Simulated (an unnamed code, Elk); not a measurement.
Density of states of Te

```cif
data_structure
_symmetry_space_group_name_H-M 'P 1'
_symmetry_Int_Tables_number 1
_cell_length_a 4.4580
_cell_length_b 4.4580
_cell_length_c 5.9250
_cell_angle_alpha 90.000
_cell_angle_beta 90.000
_cell_angle_gamma 120.000
_cell_volume 101.98
loop_
_atom_site_label
_atom_site_type_symbol
_atom_site_fract_x
_atom_site_fract_y
_atom_site_fract_z
_atom_site_occupancy
Te1 Te 0.74500 0.00000 0.33333 1
Te2 Te 0.00000 0.74500 0.66667 1
Te3 Te 0.25500 0.25500 0.00000 1
```

The runs use the primitive cell with vectors (4.458, 0.000, 0.000), (-2.229, 3.861, 0.000), (0.000, 0.000, 5.925) Å, to which the k mesh refers.

The cell is COD entry 1531230, as deposited and not checked against the literature; nothing was relaxed.

No spin–orbit coupling, which matters for the heavy atoms here.

These are results of Elk 11.2.3 with local patches, DFT, PBE, all-electron APW+lo, Dirac cores, scalar-relativistic bands, not measurements.

Settings: a Γ-centred 9×9×6 k mesh, Fermi–Dirac smearing of 0.0272 eV, R·Kmax = 8 on the mean sphere radius, lmax = 10, no spin polarisation; the unnamed code's LAPW agrees with Elk's plain run of this crystal within 0.15 eV in the gap (where the two part, Elk's levels and gaps are left out).

States per eV and cell, averaged over 0.4 eV, from -9.9 to 5.7 eV, with energies (bin centres) from the valence-band top; empty bins are left out. The partial columns, the largest 4 alone, are parts inside the muffin-tin spheres by angular momentum, or the part between the spheres (interstitial), summed over atoms of an element.

| E (eV) | total | interstitial | Te p | Te s | Te d |
| --- | --- | --- | --- | --- | --- |
| -9.8 | 1.88 | 0.51 | 0.06 | 1.30 | 0.01 |
| -9.4 | 1.06 | 0.27 | 0.03 | 0.75 | 0.00 |
| -9.0 | 0.51 | 0.12 | 0.02 | 0.37 | 0.00 |
| -8.6 | 0.26 | 0.05 | 0.01 | 0.20 | 0.00 |
| -8.3 | 0.07 | 0.01 | 0.00 | 0.06 | 0.00 |
| -5.9 | 0.01 | 0.01 | 0.01 | 0.00 | 0.00 |
| -5.6 | 0.53 | 0.30 | 0.22 | 0.01 | 0.00 |
| -5.2 | 1.78 | 0.98 | 0.77 | 0.02 | 0.01 |
| -4.8 | 2.93 | 1.55 | 1.31 | 0.04 | 0.02 |
| -4.4 | 2.82 | 1.43 | 1.30 | 0.06 | 0.03 |
| -4.0 | 1.96 | 0.97 | 0.90 | 0.06 | 0.02 |
| -3.6 | 2.37 | 1.19 | 1.08 | 0.08 | 0.02 |
| -3.2 | 2.39 | 1.18 | 1.10 | 0.08 | 0.02 |
| -2.9 | 1.73 | 0.85 | 0.79 | 0.07 | 0.02 |
| -2.5 | 1.51 | 0.78 | 0.66 | 0.05 | 0.02 |
| -2.1 | 2.17 | 1.10 | 0.97 | 0.07 | 0.03 |
| -1.7 | 3.02 | 1.47 | 1.40 | 0.10 | 0.05 |
| -1.3 | 3.21 | 1.50 | 1.55 | 0.11 | 0.05 |
| -0.9 | 2.84 | 1.28 | 1.41 | 0.09 | 0.04 |
| -0.5 | 1.52 | 0.66 | 0.77 | 0.06 | 0.02 |
| -0.2 | 0.33 | 0.14 | 0.17 | 0.02 | 0.01 |
| 0.2 | 0.01 | 0.00 | 0.01 | 0.00 | 0.00 |
| 0.6 | 0.70 | 0.31 | 0.33 | 0.04 | 0.02 |
| 1.0 | 2.95 | 1.31 | 1.40 | 0.14 | 0.08 |
| 1.4 | 2.57 | 1.14 | 1.23 | 0.10 | 0.08 |
| 1.8 | 3.03 | 1.32 | 1.52 | 0.07 | 0.11 |
| 2.2 | 2.69 | 1.12 | 1.41 | 0.05 | 0.09 |
| 2.5 | 1.83 | 0.72 | 1.02 | 0.03 | 0.06 |
| 2.9 | 1.12 | 0.42 | 0.64 | 0.01 | 0.03 |
| 3.3 | 0.63 | 0.27 | 0.33 | 0.01 | 0.02 |
| 3.7 | 0.57 | 0.38 | 0.13 | 0.00 | 0.05 |
| 4.1 | 1.31 | 0.99 | 0.17 | 0.01 | 0.14 |
| 4.5 | 2.13 | 1.65 | 0.22 | 0.01 | 0.24 |
| 4.9 | 1.39 | 1.08 | 0.13 | 0.01 | 0.16 |
| 5.2 | 1.43 | 1.12 | 0.11 | 0.01 | 0.18 |
| 5.6 | 1.94 | 1.50 | 0.16 | 0.01 | 0.24 |

Problem. Which of the resolved shells contributes most in the top eV of the valence band?

Solution. Te p, with 51 % of all states there; Te s follows with 4 %.

Wall-clock times with 3 atoms in the input: unnamed code, 2.4 min on one thread (processor not recorded). The unnamed code was a development build.
